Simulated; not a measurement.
# MgZnO2: properties of a relaxed candidate

Aim: for this structure of MgZnO2, compute bands, density of states and charges, tighten the relaxation, compute its phonons and get the carriers' masses.

Program: an electronic-structure code. Level of theory: DFT PBE, scalar-relativistic, plane waves, PAW. These are calculated values, not measurements.

1 further run of the same task is left out (it didn't finish).

## Step 1: The system as given

The structure is trigonal, space group P3m1 (No. 156). The conventional cell has a = 3.299 Å, b = 3.299 Å, c = 5.201 Å, α = 90.00°, β = 90.00°, γ = 120.00°. Mg (site symmetry 3m) is surrounded by 4 O at 1.99 to 2.01 Å. Zn (site symmetry 3m) is surrounded by 4 O at 2.01 Å. O (site symmetry 3m) has 3 Zn at 2.01 Å and 1 Mg at 2.01 Å as nearest neighbours. O (site symmetry 3m) has 3 Mg at 1.99 Å and 1 Zn at 2.01 Å as nearest neighbours.

Structure file:

```xyz
4
Lattice="3.2992 0.0000 0.0000 -1.6496 2.8572 0.0000 0.0000 0.0000 5.2013" Properties=species:S:1:pos:R:3 pbc="T T T"
Mg    0.0000    1.9048    2.5834
Zn    1.6496    0.9524    0.0186
O     0.0000    1.9048    4.5905
O     1.6496    0.9524    2.0242
```

At a tolerance of 0.02 Å it has space group P3m1 (No. 156); it has 12.26 Å³/atom, an uncorrected energy of -2.03 eV/atom over the elements.

## Step 2: Electronic structure at the relaxed geometry

Input file input.yaml:

```yaml
crystal:
  lattice:
    - [3.2992479724, -2.9e-09, 0.0]
    - [-1.6496239837, 2.8572325589, 0.0]
    - [0.0, 0.0, 5.2012784945]
  atoms:
    - { symbol: Mg, position: [0.3333333333, 0.6666666667, 0.4966818341] }
    - { symbol: Zn, position: [0.6666666667, 0.3333333333, 0.0035748906] }
    - { symbol: O, position: [0.3333333333, 0.6666666667, 0.8825711108] }
    - { symbol: O, position: [0.6666666667, 0.3333333333, 0.3891721545] }
basis:
  ecutwfc: 420
kpoints:
  mp_grid: { grid: [12, 12, 6] }
  band_path:
    path:
      - [[0.0, 0.0, 0.0], [0.5, 0.0, 0.0], [0.33333333, 0.33333333, 0.0], [0.0, 0.0, 0.0], [0.0, 0.0, 0.5], [0.5, 0.0, 0.5], [0.33333333, 0.33333333, 0.5], [0.0, 0.0, 0.5]]
      - [[0.5, 0.0, 0.5], [0.5, 0.0, 0.0]]
      - [[0.33333333, 0.33333333, 0.5], [0.33333333, 0.33333333, 0.0]]
    npoints: 14
hamiltonian:
  xc: pbe
scf:
  occupations: { method: gaussian, width: 0.02 }
  n_extra_bands: 10
output:
  forces: true
  stress: true
  eigenvalues: true
  populations: true
  dos: { projected: true, de: 0.02, nscf_kmesh: { grid: [18, 18, 9] } }
  bader: true
  write_density: true
  write_potential: true
  elf: true
  volumetric_format: npy
```

Run with:

```bash
> dft run input.yaml --threads 1 --pin off --max-ram 2560MiB --backend cpu --events-out ev --progress --plain --runs-dir out
```

The program printed:

```text
Warning: RAYON_NUM_THREADS=1 ignored (pool sized by the plan → 1); use --threads N
scf.n_extra_bands = 10 over 17 filled bands (N_el = 34.0): the run solves 27 bands
Engine: dft, aarch64-unknown-linux-gnu
Pseudopotentials: kind: paw
Pseudopotential: Mg, paw, valence charge 10, recommended cutoff 420 eV (normal), Mg.paw
Pseudopotential: Zn, paw, valence charge 12, recommended cutoff 420 eV (normal), Zn.paw
Pseudopotential: O, paw, valence charge 6, recommended cutoff 420 eV (normal), O.paw
Functional definition: PBE
  parameter kappa = 0.804
  parameter beta = 0.06672455060314922
  exchange = pbe_x(kappa = kappa, mu = beta*pi^2/3)
  correlation = pbe_c(beta = beta)
Crystal: 4 atoms, lattice volume = 49.031 Å³
Basis set: ecut = 420 eV, 965 PW (Γ), exchange–correlation on 48×48×72 points (8 copies of the dense FFT grid, shifted against one another)
Bands: 27, of which v1, the nominal top of the filled ones, is band 17 counted from 1 (16 counted from 0)
Symmetry: 6 space group operations
Space group: P3m1 (ITA 156), of the structure as read, at distance tolerance 3.7e-5 Å
k-points: 100 of 864 (time reversal used)
Non-local potential: Mg, projectors of the file, l = 0: 3, l = 1: 2, l = 2: 1
Non-local potential: Zn, projectors of the file, l = 0: 2, l = 1: 2, l = 2: 3, l = 3: 1
Non-local potential: O, projectors of the file, l = 0: 2, l = 1: 2, l = 2: 1
PAW form: soft (Blöchl's): semilocal exchange-correlation on the pseudo side does not see the compensation charge
PAW one-centre angular grid: Mg, 110 points (default); XC on 64 Gauss nodes
PAW one-centre angular grid: Zn, 590 points (default); XC on 64 Gauss nodes
PAW one-centre angular grid: O, 110 points (default); XC on 64 Gauss nodes
Initial density: superposition of atomic densities (neutral atoms: chi_scale 0, normalization atom), corrected by the library's trained network
Initial wavefunctions: pseudopotential atomic-orbital guess
Functional: x = pbe(κ = 0.804, μ = 0.2195149727645171), c = pbe(β = 0.06672455060314922)
SCF iter   1: F=—  HF=-6380.874214 eV  |F-HF|=—  |Δ(HF+E_count)|=         —  Δρ=1.14e-3  dr2=5.65e-4  ethr=1.77e-3  ⟨swp⟩=6.5  Hψ=13651  notcnv=0  defer=5
preconditioner: auto → Resta (q_TF=auto, 2.567 Å⁻¹)  ε∞=3.5  [insulator: Δε(μ)=1.737 eV  Ē_g=17.035 eV  σ=0.020 eV  W_gap=1.00  n_scr=22 (ndim 8)  ℏωp=27.0 eV  f_vac=0.041  D(μ)=0.00/eV (n_scr^D=0)  ε∞_Penn≈3.5]
SCF iter   2: F=—  HF=-6380.874044 eV  |F-HF|=—  |Δ(HF+E_count)|=   1.70e-4  Δρ=5.27e-4  dr2=6.20e-5  ethr=1.66e-6  ⟨swp⟩=2.1  Hψ=5406  notcnv=0  defer=221
SCF iter   3: F=—  HF=-6380.874171 eV  |F-HF|=—  |Δ(HF+E_count)|=   1.28e-4  Δρ=2.61e-4  dr2=2.56e-5  ethr=1.82e-7  ⟨swp⟩=2.0  Hψ=3927  notcnv=0  defer=221
SCF iter   4: F=—  HF=-6380.874200 eV  |F-HF|=—  |Δ(HF+E_count)|=   2.87e-5  Δρ=8.58e-5  dr2=2.27e-6  ethr=7.54e-8  ⟨swp⟩=2.0  Hψ=3988  notcnv=0  defer=221
SCF iter   5: F=—  HF=-6380.874201 eV  |F-HF|=—  |Δ(HF+E_count)|=   9.65e-7  Δρ=3.10e-5  dr2=3.19e-7  ethr=6.69e-9  ⟨swp⟩=2.0  Hψ=3522  notcnv=0  defer=221
SCF iter   6: F=—  HF=-6380.874201 eV  |F-HF|=—  |Δ(HF+E_count)|=   1.97e-7  Δρ=1.97e-5  dr2=1.53e-7  ethr=2.94e-10  ⟨swp⟩=11.6  Hψ=19015  notcnv=0
SCF iter   7: F=-6380.874201 eV  HF=-6380.874201 eV  |F-HF|=2.59e-9  |Δ(HF+E_count)|=   8.27e-9  Δρ=5.57e-6  dr2=1.13e-8  ethr=2.94e-10  ⟨swp⟩=7.5  Hψ=13502  notcnv=0
SCF 1 converged in 7 iterations: F = -6380.874201 eV  dr2 = 1.13e-8
NSCF: frozen V_eff on 129 k-points
NSCF: frozen V_eff on 293 k-points
SCF converged after 7 iterations
Free energy (F): -6380.874201 eV
Harris-Foulkes:  -6380.874201 eV  (|F-HF|=2.59e-9)
Internal energy: -6380.874201 eV  (E = F + TS)
E sigma→0 (E₀):  -6380.874201 eV
Fermi energy:    6.766239 eV
--- Per-component energies (eV) ---
  E_band       = -315.188778
  E_kinetic    = 558.708957
  E_local      = -3925.065954  (includes V_loc(G=0)·N_el)
  E_nonlocal   = 810.454012
  E_hartree    = 1510.494949
  E_xc         = -314.067724
  E_vxc        = -278.171488  (∫ρ·V_xc dr)
  E_paw        = -2440.153570  (= ΣΔE_a)
  E_vpaw       = -502.112761  (= ΣTr[D̂ρ^β])
  E_aug_tail   = 0.004579  (compensation charges beyond the density's cutoff)
  E_ewald      = -2581.249452
  E_smearing   = -0.000000  (= −TS)
  E_closure    = -0.000000  (closes the sum)
  Σ components = -6380.874201   (vs F -6380.874201, Δ=0.00e0)
--- Forces (eV/Å), atoms counted from 1 ---
  atom   1  Mg     0.00000000     0.00000000     0.00520172
  atom   2  Zn    -0.00000000     0.00000000     0.00607864
  atom   3  O     -0.00000000     0.00000000    -0.00597633
  atom   4  O     -0.00000000     0.00000000    -0.00533413
  max |Σ_I F_I| component: 3.01e-5 eV/Å
--- Stress (GPa, compression-positive) ---
       -0.017366       0.000000       0.000000
        0.000000      -0.017366       0.000000
        0.000000       0.000000      -0.023819
  P = ⅓ Tr σ = -0.0195 GPa (-0.195 kbar)
--- Band table (eV; the first three rows and the last of 100) ---
  k-point 0: bands = ["-66.7118", "-33.4861", "-33.4565", "-33.4565", "-11.2675", "-10.4915", "0.8204", "0.8204", "1.1774", "1.6834", "1.7734", "1.7734", "4.6654", "4.6654", "5.6972", "5.8991", "5.8991", "7.6332", "12.5931", "14.7278", "19.0866", "19.0866", "20.8411", "20.8411", "21.2664", "22.3699", "23.3818"]
  k-point 1: bands = ["-66.7118", "-33.4861", "-33.4565", "-33.4565", "-11.2279", "-10.5361", "0.8197", "0.8197", "1.0200", "1.7694", "1.7694", "1.9226", "4.6848", "4.6848", "5.3409", "5.8865", "5.8865", "8.1180", "12.2372", "15.0883", "19.0164", "19.0164", "20.2169", "20.7032", "20.7032", "22.9125", "23.5830"]
  k-point 2: bands = ["-66.7118", "-33.4861", "-33.4565", "-33.4565", "-11.1275", "-10.6463", "0.8184", "0.8184", "0.8441", "1.7613", "1.7613", "2.2906", "4.7246", "4.7246", "4.7935", "5.8602", "5.8602", "9.0483", "11.4637", "15.9426", "18.6161", "18.8969", "18.8969", "20.4304", "20.4304", "23.5382", "24.2534"]
  k-point 99: bands = ["-66.7101", "-33.4826", "-33.4785", "-33.4711", "-10.5836", "-10.2807", "0.9682", "1.1730", "1.3036", "1.7350", "1.7468", "2.0754", "2.9323", "3.3427", "3.8783", "4.7825", "5.1352", "13.7299", "14.1080", "14.1857", "14.6736", "14.9424", "17.7436", "20.6694", "22.0144", "22.5745", "23.1782"]
--- Löwdin populations: 4 sites ---
  site symbol       q [e]
     0     Mg      8.4572
     1     Zn     10.5939
     2      O      7.2797
     3      O      7.3584
  spilling = 0.009140 (of n_electrons = 34.000000)
--- Bader charges: 4 sites ---
  site symbol  charge [e]  shift [e]
     0     Mg      1.7081     0.0058
     1     Zn      1.1896     0.0101
     2      O     -1.3339     0.0089
     3      O     -1.5638     0.0070
  estimated error of the sums over rays = 4.1e-4 e
```

Run time: 66 s. Hardware: 1 thread of Arm Neoverse V2, shared host; peak memory 0.46 GiB.

Site by site:

| atom | Löwdin electrons | Bader charge (e) | Bader volume (Å³) |
| --- | --- | --- | --- |
| Mg1 | 8.46 | +1.71 | 5.3 |
| Zn2 | 10.59 | +1.19 | 11.4 |
| O3 | 7.28 | -1.33 | 14.9 |
| O4 | 7.36 | -1.56 | 17.4 |

The Löwdin counts miss 0.31 of the 34 electrons, which the atomic orbitals do not span, so they are no charges.

bands.tsv at the labelled points (eV, zero at the valence-band top; the bands nearest the gap):

| point | band 14 | band 15 | band 16 | band 17 | band 18 | band 19 | band 20 |
| --- | --- | --- | --- | --- | --- | --- | --- |
| Γ | -1.23 | -0.20 | 0.00 | 0.00 | 1.73 | 6.69 | 8.83 |
| M | -2.41 | -1.88 | -1.22 | -0.74 | 6.43 | 7.20 | 7.75 |
| K | -2.33 | -1.87 | -1.56 | -1.53 | 7.79 | 7.81 | 8.03 |
| Γ | -1.23 | -0.20 | 0.00 | 0.00 | 1.73 | 6.69 | 8.83 |
| A | -1.15 | -1.15 | -0.05 | -0.05 | 3.82 | 4.95 | 11.15 |
| L | -1.61 | -1.57 | -1.01 | -0.76 | 6.09 | 6.51 | 8.58 |
| H | -2.56 | -2.02 | -1.12 | -0.76 | 7.83 | 8.21 | 8.29 |
| A | -1.15 | -1.15 | -0.05 | -0.05 | 3.82 | 4.95 | 11.15 |
| L | -1.61 | -1.57 | -1.01 | -0.76 | 6.09 | 6.51 | 8.58 |
| M | -2.41 | -1.88 | -1.22 | -0.74 | 6.43 | 7.20 | 7.75 |
| H | -2.56 | -2.02 | -1.12 | -0.76 | 7.83 | 8.21 | 8.29 |
| K | -2.33 | -1.87 | -1.56 | -1.53 | 7.79 | 7.81 | 8.03 |

Highest filled and lowest empty level along the path:

```
distance (1/Å)  highest filled (eV)  lowest empty (eV)
          0.00                 0.00               1.73
          0.31                -0.16               2.77
          0.63                -0.48               4.43
          0.94                -0.71               5.99
          1.19                -0.78               6.50
          1.37                -1.03               6.93
          1.55                -1.32               7.50
          1.73                -1.53               7.79
          2.10                -0.96               6.17
          2.46                -0.41               4.02
          2.82                -0.06               2.16
          3.09                 0.00               1.84
          3.26                -0.02               2.47
          3.44                -0.04               3.28
          3.61                -0.05               3.82
          3.92                -0.25               4.37
          4.24                -0.66               5.36
          4.55                -0.77               6.02
          4.80                -0.76               6.16
          4.98                -0.75               6.62
          5.16                -0.76               7.29
          5.34                -0.76               7.83
          5.71                -0.74               6.58
          6.07                -0.64               5.16
          6.43                -0.12               4.03
          6.66                -0.77               6.08
          6.83                -0.86               6.04
          7.00                -0.81               6.21
          7.17                -0.75               6.42
          7.30                -0.81               7.83
          7.47                -1.14               7.82
          7.65                -1.46               7.80
          7.82                -1.53               7.79
```

Counts of states by energy window (eV from the valence-band top), total and by projection:

```
from  to  total  Zn 4s  Zn 3d  O 2p
  -5  -4   7.83   0.11   6.19  1.43
  -4  -3   2.33   0.18   0.96  1.08
  -3  -2   2.65   0.04   0.52  1.85
  -2  -1   4.25   0.03   0.51  3.54
  -1   0   2.97   0.01   0.52  2.38
   0   1   0.01   0.00   0.00  0.01
   1   2   0.00   0.00   0.00  0.00
   2   3   0.07   0.03   0.00  0.01
   3   4   0.21   0.08   0.00  0.05
   4   5   0.36   0.15   0.00  0.08
   5   6   0.67   0.23   0.00  0.12
   6   7   1.23   0.26   0.00  0.14
```

Below -5 eV lie 14 or so more states.

Density in a lattice plane of the grid's cell (edges 3.30 and 5.20 Å, at 0.333 of the third edge), which holds Zn and O.

Values in e/Å³, 12 rows by 8 columns:
```
 0.30  0.36  0.35  0.35  1.17  5.34  3.64  0.66
 0.22  0.31  0.30  0.21  0.27  0.46  0.40  0.22
 0.11  0.16  0.15  0.10  0.09  0.09  0.09  0.09
 0.06  0.07  0.07  0.06  0.07  0.07  0.07  0.06
 0.08  0.07  0.07  0.10  0.19  0.29  0.27  0.16
 0.17  0.11  0.12  0.26  0.85  2.00  1.65  0.56
 0.25  0.10  0.13  0.44  2.39  6.40  5.34  1.29
 0.21  0.07  0.09  0.36  1.83  5.08  4.15  1.02
 0.11  0.05  0.06  0.17  0.54  1.11  0.95  0.37
 0.09  0.05  0.06  0.13  0.35  0.65  0.57  0.25
 0.16  0.09  0.11  0.26  1.35  6.85  4.58  0.70
 0.24  0.20  0.21  0.41  3.70 32.91 19.93  1.36
```
Columns run along the first of these edges and rows up along the second, over one cell in 8 and 12 even steps from the bottom left corner. Atoms in the plane (fractional): Zn at (0.67, 0.00), O at (0.67, 0.39).

ELF in the same plane.

Ten even steps from '0' (0.00) to '9' (0.83):
```
2455431100000011
3566542111001111
3566642112222111
3566542111111112
2344432110000011
1122210000000000
0000000011111100
0000001234554421
1000012578888763
2000014899999986
4000026999879998
5100147998547999
5200147998667998
4100136899999987
2100023578888764
1000011223333322
1000011111111111
1111111110000111
1122211100000011
1244321100000011
```
Columns run along the first of these edges and rows up along the second, over one cell in 16 and 20 even steps from the bottom left corner. Atoms in the plane (fractional): Zn at (0.67, 0.00), O at (0.67, 0.39).

Both are smooth fields of the valence electrons: close to the nuclei they are not physical.

The highest ELF values outside the cores: 0.86 on the O–Mg line, 0.7 Å from O; 0.84 in the shell around O, 0.6 Å from O.

## Step 3: Relaxing to 0.001 eV/Å, on the response runs' mesh and smearing

Input file input.yaml:

```yaml
crystal:
  lattice:
    - [3.2992479724, -2.9e-09, 0.0]
    - [-1.6496239837, 2.8572325589, 0.0]
    - [0.0, 0.0, 5.2012784945]
  atoms:
    - { symbol: Mg, position: [0.3333333333, 0.6666666667, 0.4966818341] }
    - { symbol: Zn, position: [0.6666666667, 0.3333333333, 0.0035748906] }
    - { symbol: O, position: [0.3333333333, 0.6666666667, 0.8825711108] }
    - { symbol: O, position: [0.6666666667, 0.3333333333, 0.3891721545] }
basis:
  ecutwfc: 420
kpoints:
  mp_grid: { grid: [12, 12, 6] }
hamiltonian:
  xc: pbe
scf:
  occupations: { method: fixed }
output:
  forces: true
  stress: true
  eigenvalues: true
relax:
  adjacent_minimum: "off"
  f_tol: 0.001
  max_steps: 60
  cell: { stress_tol: 0.01 }
```

Run with:

```bash
> dft run input.yaml --threads 1 --pin off --max-ram 2560MiB --backend cpu --events-out ev --progress --plain --runs-dir out
```

The program printed, shortened:

```text
Warning: RAYON_NUM_THREADS=1 ignored (pool sized by the plan → 1); use --threads N
[...]
Pseudopotentials: kind: paw
Pseudopotential: Mg, paw, valence charge 10, recommended cutoff 420 eV (normal), Mg.paw
Pseudopotential: Zn, paw, valence charge 12, recommended cutoff 420 eV (normal), Zn.paw
Pseudopotential: O, paw, valence charge 6, recommended cutoff 420 eV (normal), O.paw
Functional definition: PBE
[...]
Crystal: 4 atoms, lattice volume = 49.031 Å³
Basis set: ecut = 420 eV, 965 PW (Γ), exchange–correlation on 48×48×72 points (8 copies of the dense FFT grid, shifted against one another)
Bands: 21, of which v1, the nominal top of the filled ones, is band 17 counted from 1 (16 counted from 0)
Symmetry: 6 space group operations
Space group: P3m1 (ITA 156), of the structure as read, at distance tolerance 3.7e-5 Å
k-points: 100 of 864 (time reversal used)
[...]
  k-point 0: bands = ["-66.7104", "-33.4844", "-33.4552", "-33.4552", "-11.2663", "-10.4919", "0.8237", "0.8237", "1.1767", "1.6815", "1.7750", "1.7750", "4.6671", "4.6671", "5.6977", "5.9007", "5.9007", "7.6353", "12.5960", "14.7257", "19.0944"]
[...]
--- Relaxed structure (5 steps of the walk, 5 accepted, 1 SCFs on fresh bases) ---
  F+E_penalty+E_count = -6380.87418781 eV   max|allowed force component| = 1.468e-4 eV/Å   (the final SCF, on the basis selected at the relaxed cell)
  cell:  # Å, volume = 49.0254 Å³
    - [3.2985272942546557, -2.892743553253405e-9, -6.32527773514801e-21]
    - [-1.6492636446221383, 2.8566084333472515, 1.26505554511286e-20]
    - [-9.971827301545582e-21, 1.72717115306854e-20, 5.202953556051554]
  atoms:
    - { symbol: Mg, position: [0.3333333333333333, 0.6666666666666666, 0.4968194041548721] }
    - { symbol: Zn, position: [0.6666666666666665, 0.33333333333333326, 0.0037418513914379927] }
    - { symbol: O, position: [0.3333333333333333, 0.6666666666666666, 0.8824059271024821] }
    - { symbol: O, position: [0.6666666666666665, 0.33333333333333326, 0.3890328073512077] }
```

It took 52 s on 1 thread of Arm Neoverse V2, shared host; peak memory 0.4 GiB.

The steps of the relaxation:

```
step  E - E(step 1) (eV/cell)  largest force component (eV/Å)  pressure (GPa)  volume (Å³)
   1                   0.0000                          0.0061           -0.02        49.03
   2                   0.0000                          0.0051           -0.01        49.03
   3                   0.0000                          0.0011           -0.01        49.03
   4                   0.0000                          0.0010            0.01        49.02
   5                   0.0000                          0.0001            0.00        49.03
   6                   0.0000                          0.0001            0.00        49.03
```

Step 1 is the start. Step 6 repeats the geometry before it on a plane-wave basis chosen anew for that cell, so its energy need not be comparable with the rows above.

|  | before | after | change |
| --- | --- | --- | --- |
| a (Å) | 3.299 | 3.299 | 0.0 % |
| b (Å) | 3.299 | 3.299 | 0.0 % |
| c (Å) | 5.201 | 5.203 | 0.0 % |
| volume (Å³/atom) | 12.26 | 12.26 | 0.0 % |
| shortest distance (Å) | 1.985 | 1.985 | 0.0 % |
| space group (0.01 Å) | P3m1 | P3m1 | same |

The run keeps the 6 symmetry operations of the start, so it could not have lowered the symmetry.

[end of part 1 of 2]
